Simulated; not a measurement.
**BP: equation of state with LDA**

The system is BP.

```
CELL_PARAMETERS angstrom
3.18832 0.00000 0.00000
-1.59416 2.76116 0.00000
0.00000 0.00000 5.29007
ATOMIC_POSITIONS crystal
P 0.33333 0.66667 0.37459
P 0.66667 0.33333 0.87459
B 0.33333 0.66667 0.00041
B 0.66667 0.33333 0.50041
```

Measurements of this composition are mostly on another form, of space group No. 216.

```json
{"Program": "unnamed code", "Task": "equation of state", "Functional": "LDA", "Potentials or basis": "all-electron LAPW, scalar-relativistic", "Basis error allowed": "0.002 eV/atom", "k mesh": "10 × 10 × 5", "Occupations": "fermi-dirac, width 0.05 eV", "Spin": "no spin polarisation"}
```

```json
{
  "Equilibrium volume": "11.32 Å³/atom",
  "Bulk modulus at fixed shape and positions": "177 GPa",
  "Pressure derivative of the bulk modulus": "3.9"
}
```

Energy against volume, from the lowest point:
| volume (Å³/atom) | energy (meV/atom) |
| --- | --- |
| 10.944 | 6.79 |
| 11.177 | 0.57 |
| 11.410 | 0.00 |
| 11.643 | 4.50 |
| 11.876 | 13.61 |
| 12.108 | 26.89 |
| 12.341 | 43.94 |

All runs of the series together: 59 s on 2 threads of Arm Neoverse V1, with other jobs on the host.

Caveat: the cell was scaled at fixed shape and fractional positions, which overstates the stiffness of a crystal with free parameters, most of all of layers and chains.
